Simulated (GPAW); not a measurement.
Here is a GPAW 26.7.0 calculation.

Contents of run.py:

```python
from ase import Atoms
from ase.filters import FrechetCellFilter
from ase.io import write
from ase.optimize import BFGS
from gpaw import GPAW, PW, setup_paths

setup_paths.insert(0, '.')

atoms = Atoms(['Pd'],
              cell=[[0.0, 1.9465, 1.9465],
                    [1.9465, 0.0, 1.9465],
                    [1.9465, 1.9465, 0.0]],
              scaled_positions=[[0.0, 0.0, 0.0]],
              pbc=True)

calc = GPAW(mode=PW(600),
            xc='PBEsol',
            kpts={'size': (12, 12, 12), 'gamma': True},
            occupations={'name': 'fermi-dirac', 'width': 0.05},
            nbands=17,
            convergence={'density': 1e-05, 'forces': 0.0001},
            maxiter=150,
            txt='gpaw.txt')
atoms.calc = calc
opt = BFGS(FrechetCellFilter(atoms), trajectory='relax.traj', logfile='-')
done = opt.run(fmax=0.02, steps=60)
calc.write('gs.gpw')
write('result.traj', atoms)
print('Converged:', done)
print('Cell:', atoms.cell.cellpar().round(4))
print('Volume:', round(atoms.get_volume(), 4))
print(atoms.get_scaled_positions().round(5))
```

Potentials or basis: PAW data sets generated in the run's folder for this functional, pw.

Command:

```bash
$ gpaw-setup -f PBEsol Pd
$ OMP_NUM_THREADS=1 python run.py
```

Q: Estimate the relaxed volume.

A: 14.56 Å³/atom.

Q: What does it give for the space group after relaxing (to 0.05 Å)?

A: Fm-3m (No. 225).

Q: What does it give for the relaxed cell?

A: a = 2.741 Å, b = 2.741 Å, c = 2.741 Å, α = 60.00°, β = 60.00°, γ = 60.00°.

Q: Predict the band gap on the k mesh.

A: None (metal or under the smearing width).

The path:
```tsv
step	energy change (eV)	largest force (eV/Å)	pressure (GPa)	volume (Å³)
1	0.0000	0.0000	-2.50	14.75
2	-0.0015	0.0000	-0.57	14.61
3	-0.0016	0.0000	0.01	14.56
```

Caveat: the real-space grid changes only in steps as the cell moves.

Time and hardware: the PBEsol cell relaxation behind this took 17 s on one thread of Intel Xeon 6975P-C (Granite Rapids). The host was shared with other jobs, which can slow a run.
